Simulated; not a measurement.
Method: DFT PBE, scalar-relativistic, plane waves, PAW. All cells share a 420 eV cutoff and Γ-centred k meshes spaced at most about 0.3 Å⁻¹ (2π included). No spin polarisation.

These are static total energies at zero pressure.

Two forms of Zr3N4 were relaxed alike.

A.

Space group Pnma (No. 62). a = 9.837 Å, b = 3.288 Å, c = 10.842 Å, α = 90.00°, β = 90.00°, γ = 90.00°
| atom | site | symmetry | x | y | z |
| --- | --- | --- | --- | --- | --- |
| Zr | 4c | .m. | 0.7301 | 0.2500 | 0.6469 |
| Zr | 4c | .m. | 0.6071 | 0.2500 | 0.9067 |
| Zr | 4c | .m. | 0.5694 | 0.2500 | 0.3752 |
| N | 4c | .m. | 0.3971 | 0.2500 | 0.9719 |
| N | 4c | .m. | 0.0063 | 0.2500 | 0.7746 |
| N | 4c | .m. | 0.8567 | 0.2500 | 0.0180 |
| N | 4c | .m. | 0.7374 | 0.7500 | 0.7849 |

B.

Space group P6_3/m (No. 176). a = 8.804 Å, b = 8.804 Å, c = 3.606 Å, α = 90.00°, β = 90.00°, γ = 120.00°
| atom | site | symmetry | x | y | z |
| --- | --- | --- | --- | --- | --- |
| Zr | 6h | m.. | 0.8498 | 0.2555 | 0.7500 |
| N | 2c | -6.. | 0.6667 | 0.3333 | 0.7500 |
| N | 6h | m.. | 0.6741 | 0.9887 | 0.7500 |

Question: Which would you expect to be lower, and how large is the difference?

Answer: A is lower, by 121 meV/atom. A has space group Pnma (No. 62), 12.5 Å³/atom and a gap of 1.08 eV on its mesh; B has space group P6_3/m (No. 176), 17.3 Å³/atom and a gap of 2.18 eV. Counting N atoms around Zr (those within 1.25 times the shortest such distance or 1.15 times the sum of covalent radii; a plus sign parts nearer from farther groups; a slash parts the counts of unlike sites), A has Zr 3+3/6/4+2+1 and B has Zr 4. The denser one is the lower, and pressure would at first widen the difference. Origin: A, reached from a Materials Project cell; B, invented.

Kohn–Sham gaps at this level usually fall short of measured ones. Cells relaxed within their symmetry can be saddle points.
